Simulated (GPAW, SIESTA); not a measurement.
This is a calculation of TiTeSe for SIESTA 5.4.2. Atoms were shifted at random by some hundredths of an Å from the given cell, which wasn't relaxed again for these runs. The cell comes from a database or a generator and needn't be the stable form of this composition.

The input TiTeSe.fdf:

```
SystemName                      TiTeSe
SystemLabel                     TiTeSe
NumberOfSpecies                 3
NumberOfAtoms                   3
%block ChemicalSpeciesLabel
  1  52 Te
  2  34 Se
  3  22 Ti
%endblock ChemicalSpeciesLabel

LatticeConstant                 1.0 Ang
%block LatticeVectors
     3.6851279116     0.0000000000     0.0000000000
    -1.8425639558     3.1914143876     0.0000000000
     0.0000000000     0.0000000000     6.6347506049
%endblock LatticeVectors
AtomicCoordinatesFormat         Fractional
%block AtomicCoordinatesAndAtomicSpecies
     0.6746160000     0.3390680000     0.2481170000  1  Te
     0.3235680000     0.6433960000     0.7625620000  2  Se
     0.0171590000    -0.0004540000     0.9824150000  3  Ti
%endblock AtomicCoordinatesAndAtomicSpecies

%block kgrid.MonkhorstPack
    8   0   0  0.0
    0   8   0  0.0
    0   0   4  0.0
%endblock kgrid.MonkhorstPack
XC.Functional                   GGA
XC.Authors                      PBEsol
PAO.BasisSize                   DZP
PAO.EnergyShift                 0.003 Ry
Mesh.Cutoff                     800 Ry
OccupationFunction              FD
ElectronicTemperature           0.05 eV
MaxSCFIterations                120
SCF.MustConverge                false
SCF.Mixer.Method                Pulay
SCF.Mixer.Weight                0.25
SCF.Mixer.History               8
SCF.DM.Tolerance                5.0e-05
SCF.H.Tolerance                 1.0e-03 eV
WriteForces                     true
Charge.Mulliken                 end
%block PAO.Basis
  Te 4
  n=5 0 2
    5.613 0.000
  n=5 1 2
    7.253 0.000
  n=4 2 2
    3.260 0.000
  n=5 2 1
    7.253
  Se 4
  n=4 0 2
    5.129 0.000
  n=4 1 2
    6.708 0.000
  n=3 2 2
    2.662 0.000
  n=4 2 1
    6.708
  Ti 5
  n=3 0 2
    3.151 0.000
  n=4 0 2
    8.703 0.000
  n=3 1 2
    3.568 0.000
  n=4 1 1
    8.703
  n=3 2 2
    6.267 0.000
%endblock PAO.Basis
```

Potentials or basis: PseudoDojo 0.4 standard (PBEsol files), converted to PSML, two zetas on semicore shells, DZP (energy shift 0.003 Ry; two zetas on semicore shells).

Run with:

```bash
$ siesta TiTeSe.fdf > TiTeSe.out 2>&1
```

Q: Translate it to GPAW 26.7.0 (ASE script). Potentials or basis there: PAW data sets generated for this functional, cutoff 600 eV.

A: As run (cutoffs and basis follow the program's own potentials, and thresholds, step limits or extra output files can differ):

The input run.py:

```python
from ase import Atoms
from ase.dft.bandgap import bandgap
from ase.io import write
from ase.units import GPa
from gpaw import GPAW, PW, setup_paths

setup_paths.insert(0, '.')

atoms = Atoms(['Te', 'Se', 'Ti'],
              cell=[[3.6851279116, 0.0, 0.0],
                    [-1.8425639558, 3.1914143876, 0.0],
                    [0.0, 0.0, 6.6347506049]],
              scaled_positions=[[0.674616, 0.339068, 0.248117],
                                [0.323568, 0.643396, 0.762562],
                                [0.017159, -0.000454, 0.982415]],
              pbc=True)

calc = GPAW(mode=PW(600),
            xc='PBEsol',
            kpts={'size': (8, 8, 4), 'gamma': True},
            occupations={'name': 'fermi-dirac', 'width': 0.05},
            nbands=24,
            convergence={'density': 1e-05, 'energy': 1e-05},
            maxiter=150,
            txt='gpaw.txt')
atoms.calc = calc
energy = atoms.get_potential_energy()
forces = atoms.get_forces()
stress = atoms.get_stress()
calc.write('gs.gpw')
write('result.traj', atoms)
print(f'Energy: {energy:.6f} eV')
print('Forces (eV/A):')
print(forces.round(4))
print('Stress (GPa):', (stress / GPa).round(3))
print('Fermi level:', round(calc.get_fermi_level(), 4), 'eV')
print(f'Gap: {bandgap(calc)[0]:.4f} eV, direct: {bandgap(calc, direct=True)[0]:.4f} eV')
```

Potentials or basis: PAW data sets generated in the run's folder for this functional, pw.

Command:

```console
$ gpaw-setup -f PBEsol Se Te Ti
$ OMP_NUM_THREADS=1 python run.py
```

Both were run:

|  | SIESTA | GPAW |
| --- | --- | --- |
| Pressure | -1.7 GPa | -3.0 GPa |
| Energy over the undisturbed cell | 11.9 meV/atom | 14.2 meV/atom |

The potentials hold 44 and 24 valence electrons a cell.

Pressure is positive in compression.

Wall times with 3 atoms in the input: PBEsol single point in GPAW, 2.3 min, on one thread of Arm Neoverse V2. The hosts were shared, so the times are rough.
